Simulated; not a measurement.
Density of states of AgB2 (P6/mmm, a = 3.022 Å, b = 3.022 Å, c = 4.058 Å, α = 90.00°, β = 90.00°, γ = 120.00°), in states per eV and primitive cell, averaged over bins of 0.5 eV. Level of theory: DFT PBE, scalar-relativistic, plane waves, PAW.

Plane waves to 420 eV, a k mesh through Γ of 18×18×10 on the computed 3-atom cell and Gaussian smearing (0.10 eV); no spin polarisation.

The cell is relaxed at this level. The states (both spins) are summed by tetrahedra on a 27×27×15 mesh at the self-consistent density. Energies are bin centres; the table starts no lower than −8 eV and ends at 6 eV, or lower where the solved bands end.

It is a metal at this level.

| E − E_F (eV) | total | B 2p | Ag 4d | Ag 5s | B 2s |
| --- | --- | --- | --- | --- | --- |
| -7.80 | 0.33 | 0.14 | 0.07 | 0.00 | 0.12 |
| -7.30 | 0.47 | 0.24 | 0.10 | 0.02 | 0.11 |
| -6.80 | 0.97 | 0.48 | 0.26 | 0.04 | 0.18 |
| -6.30 | 1.09 | 0.44 | 0.45 | 0.07 | 0.12 |
| -5.80 | 2.37 | 0.62 | 1.56 | 0.10 | 0.07 |
| -5.30 | 3.69 | 0.67 | 2.89 | 0.04 | 0.07 |
| -4.80 | 4.79 | 0.81 | 3.83 | 0.06 | 0.06 |
| -4.30 | 3.26 | 0.33 | 2.88 | 0.02 | 0.02 |
| -3.80 | 3.10 | 0.29 | 2.72 | 0.03 | 0.05 |
| -3.30 | 2.25 | 0.38 | 1.74 | 0.02 | 0.10 |
| -2.80 | 1.64 | 0.54 | 0.94 | 0.02 | 0.14 |
| -2.30 | 1.23 | 0.56 | 0.53 | 0.02 | 0.11 |
| -1.80 | 1.38 | 0.79 | 0.41 | 0.03 | 0.14 |
| -1.30 | 1.27 | 0.85 | 0.28 | 0.03 | 0.10 |
| -0.80 | 1.30 | 0.91 | 0.24 | 0.04 | 0.08 |
| -0.30 | 1.11 | 0.85 | 0.17 | 0.03 | 0.05 |
| 0.20 | 0.79 | 0.64 | 0.09 | 0.02 | 0.02 |
| 0.70 | 0.63 | 0.53 | 0.06 | 0.02 | 0.01 |
| 1.20 | 0.35 | 0.25 | 0.04 | 0.03 | 0.01 |
| 1.70 | 0.56 | 0.27 | 0.07 | 0.16 | 0.03 |
| 2.20 | 0.58 | 0.29 | 0.06 | 0.16 | 0.03 |
| 2.70 | 0.58 | 0.30 | 0.05 | 0.16 | 0.03 |
| 3.20 | 0.61 | 0.32 | 0.04 | 0.16 | 0.02 |
| 3.70 | 0.62 | 0.32 | 0.03 | 0.16 | 0.02 |
| 4.20 | 0.60 | 0.28 | 0.02 | 0.17 | 0.02 |
| 4.70 | 0.64 | 0.29 | 0.02 | 0.20 | 0.02 |
| 5.20 | 0.67 | 0.29 | 0.02 | 0.21 | 0.01 |
| 5.70 | 0.71 | 0.29 | 0.01 | 0.25 | 0.01 |

The columns after the total are the Löwdin projections on the occupied valence shells of the potentials. The rest of the total lies in shells that are empty in the free atom, which aren't projected, and between the atoms.

Time and hardware: 3 timed runs behind this took 0.82 to 84 s of wall time each, on 1 to 8 threads of Intel Xeon at 2.5 GHz (Skylake/Cascade Lake), where recorded. Among them: PBE single point, 84 s on one thread. Launch command of the longest: `dft run input.yaml --threads 1 --pin off --max-ram 2560MiB --backend cpu --events-out ev --progress --plain --runs-dir out`. Some hosts were shared, and the program was a development build.
